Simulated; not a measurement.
# Zinc, hcp under LDA: how the cold (Marzari-Vanderbilt) smearing moves the result

How small must the cold (Marzari-Vanderbilt) smearing width be for energy and pressure to settle? The geometry was relaxed under LDA beforehand and stays fixed; 7 values are run, from 0.01 to 1.0 eV. Wanted are the values from which on the energy stays within 10 and 1 meV/atom, and the pressure within 0.5 GPa, of the narrowest run. Within the series other settings stay, but some runs also write fields, which adds to their time. Spin polarisation is left out.

Computed with an electronic-structure code (DFT LDA, plane waves with PAW, scalar-relativistic, unless a step says otherwise).

### 1 Starting point

It takes space group P6_3/mmc (No. 194, hexagonal). The conventional cell has a = 2.571 Å, b = 2.571 Å, c = 4.736 Å, α = 90.00°, β = 90.00°, γ = 120.00°. Zn (site symmetry -6m2) has 12 Zn at 2.57 to 2.79 Å as nearest neighbours.

Structure file:

```cif
data_structure
_symmetry_space_group_name_H-M 'P 1'
_symmetry_Int_Tables_number 1
_cell_length_a 2.5710
_cell_length_b 2.5710
_cell_length_c 4.7362
_cell_angle_alpha 90.000
_cell_angle_beta 90.000
_cell_angle_gamma 120.000
_cell_volume 27.11
loop_
_atom_site_label
_atom_site_type_symbol
_atom_site_fract_x
_atom_site_fract_y
_atom_site_fract_z
_atom_site_occupancy
Zn1 Zn 0.33333 0.66667 0.25000 1
Zn2 Zn 0.66667 0.33333 0.75000 1
```

### 2 Run at 0.01 eV

The run at 0.01 eV.

Contents of input.yaml:

```yaml
crystal:
  lattice:
    - [2.5709734941, 0.0, 0.0]
    - [-1.285486747, 2.2265283583, 0.0]
    - [0.0, 0.0, 4.7361908757]
  atoms:
    - { symbol: Zn, position: [0.3333333333, 0.6666666667, 0.25] }
    - { symbol: Zn, position: [0.6666666667, 0.3333333333, 0.75] }
hamiltonian:
  xc: lda
  pseudopotentials:
    kind: paw
    paw:
      Zn: "pseudopotentials/Zn.paw"
basis:
  ecutwfc: 420
  fft_grid_basis: typed
kpoints:
  mp_grid: { grid: [14, 14, 7], shift: [0, 0, 0] }
magnetization:
  spin_polarized: false
scf:
  occupations: { method: cold, width: 0.01 }
  lower_state_search: "off"
output:
  stress: true
```

Run with:

```bash
$ dft run input.yaml --threads 2 --pin off --max-ram 5120MiB --backend cpu --events-out ev --progress --plain --runs-dir out
```

### 3 Run at 0.03 eV

The run at 0.03 eV.

Changes to input.yaml since step 2:

```diff
@@ -22,3 +22,3 @@
 scf:
-  occupations: { method: cold, width: 0.01 }
+  occupations: { method: cold, width: 0.03 }
   lower_state_search: "off"
```

### 4 Run at 0.1 eV

The run at 0.1 eV.

Changes to input.yaml since step 3:

```diff
@@ -22,3 +22,3 @@
 scf:
-  occupations: { method: cold, width: 0.03 }
+  occupations: { method: cold, width: 0.1 }
   lower_state_search: "off"
```

### 5 Run at 0.2 eV

The run at 0.2 eV.

Changes to input.yaml since step 4:

```diff
@@ -22,3 +22,3 @@
 scf:
-  occupations: { method: cold, width: 0.1 }
+  occupations: { method: cold, width: 0.2 }
   lower_state_search: "off"
@@ -26 +26,5 @@
   stress: true
+  write_density: true
+  write_potential: true
+  elf: true
+  volumetric_format: npy
```

### 6 Run at 0.3 eV

The run at 0.3 eV.

Changes to input.yaml since step 5:

```diff
@@ -22,3 +22,3 @@
 scf:
-  occupations: { method: cold, width: 0.2 }
+  occupations: { method: cold, width: 0.3 }
   lower_state_search: "off"
@@ -26,5 +26 @@
   stress: true
-  write_density: true
-  write_potential: true
-  elf: true
-  volumetric_format: npy
```

### 7 Run at 0.6 eV

The run at 0.6 eV.

Changes to input.yaml since step 6:

```diff
@@ -22,3 +22,3 @@
 scf:
-  occupations: { method: cold, width: 0.3 }
+  occupations: { method: cold, width: 0.6 }
   lower_state_search: "off"
@@ -26 +26,5 @@
   stress: true
+  write_density: true
+  write_potential: true
+  elf: true
+  volumetric_format: npy
```

### 8 Run at 1.0 eV

The run at 1.0 eV.

Changes to input.yaml since step 7:

```diff
@@ -22,3 +22,3 @@
 scf:
-  occupations: { method: cold, width: 0.6 }
+  occupations: { method: cold, width: 1.0 }
   lower_state_search: "off"
@@ -26,5 +26 @@
   stress: true
-  write_density: true
-  write_potential: true
-  elf: true
-  volumetric_format: npy
```

(Steps that only read results are left out.)

Q: Predict the outcome of this session.

As calculated:

| quantity | value |
| --- | --- |
| E(σ → 0) stays within 10 meV/atom of 0.01 eV | up to 1.0 eV |
| E(σ → 0) stays within 1 meV/atom | up to 0.2 eV |
| pressure stays within 0.5 GPa | up to 1.0 eV |
| pressure at 0.01 eV | 0.01 GPa |
| energy of a separate run on a finer mesh (23×23×11) | -1.6 meV/atom from 0.01 eV |

What this shows: At 1.0 eV the energy differs by +1.0 meV/atom and the pressure by +0.2 GPa. Over the range F shifts by +4.0 meV/atom, while E(σ → 0) shifts by +1.0. This scheme cancels the term in the square of the width, so F moves little up to 0.2 eV. The mesh (14×14×7) is fixed, so the narrowest widths carry a k-point error of their own. The yardstick itself is unsettled by 1.6 meV/atom against the finer mesh, so the thresholds above hold only within this series, and wider smearing, which averages over more states, can land nearer the fine-mesh value than the narrowest does. The cell taken over is 11 % smaller than the measured one (15.21 Å³/atom, COD), which weighs on all values here.

**Sources of the measured values.**

Zinc: structure, compression and core levels

Zinc is a hexagonal close-packed metal whose cell is stretched along $c$, so that bonding within the basal layers is stronger than between them. The anisotropy shows in the linear thermal expansion at 6.2 GPa, $15\times10^{-6}$ K$^{-1}$ along $a$ and $65\times10^{-6}$ K$^{-1}$ along $c$, from synchrotron diffraction on foil in a diamond-anvil cell with NaCl as medium [1]; the source finds both close to ambient-pressure values [1].

Compression reduces $c/a$. At room temperature the ratio falls to $\sqrt{3}$ near 10 GPa; at 600 K this takes 10.4 GPa [1]. This is the proposed isomorphic change from hcp to hcp′, with no discernible jump in volume [1]. A third-order Birch-Murnaghan fit to room-temperature data spanning both regimes gives $V_0 = 30.6 \pm 0.1$ Å$^3$ for the two-atom cell, $B_0 = 63 \pm 2$ GPa and $B_0' = 5.6 \pm 0.4$ [1]. Thermal expansion makes this volume roughly 2% larger than that of a static lattice, and the bulk modulus correspondingly lower.

Photoemission puts the Zn $2p_{3/2}$ level of a sputtered zinc film at 1021.8 eV [2]. The L$_3$ absorption edge of a 309 nm evaporated film, read at half the slope, lies at 1021.0 eV [4]. The L$_2$ edge from the same spectrum, 1048.0 eV [4], is doubtful: it implies a $2p$ splitting of 27.0 eV, against the usual 23 eV or so.

For ten monolayers of zinc on n-type GaP(100) at 298 K, the $3d$ peak lies at $-10.6 \pm 0.1$ eV relative to the Fermi level, with its spin-orbit components unresolved [3]; this describes a supported overlayer, not bulk zinc.

Sources

[1] "High-pressure high-temperature phase diagram of zinc" (2018, arXiv:1806.09412)
[2] "Zn1−xTex Ovonic Threshold Switching Device Performance and its Correlation to Material Parameters" (2018, doi:10.1038/s41598-018-30207-0)
[3] "Ultrafast time-resolved extreme ultraviolet (XUV) photoelectron spectroscopy of hole transfer in a Zn/n-GaP Schottky junction" (2018, doi:10.1063/1.5046776)
[4] "Demonstration of Near Edge X-ray Absorption Fine Structure Spectroscopy of Transition Metals Using Xe/He Double Stream Gas Puff Target Soft X-ray Source" (2021, doi:10.3390/ma14237337)

Run times: 8 timed runs behind this (inputs of 2 atoms) took 0.79 to 2.4 s of wall time each (median 0.91 s), on 2 threads of Intel Xeon Platinum 8488C (Sapphire Rapids). The hosts were shared, so the times are rough. The program was a development build.
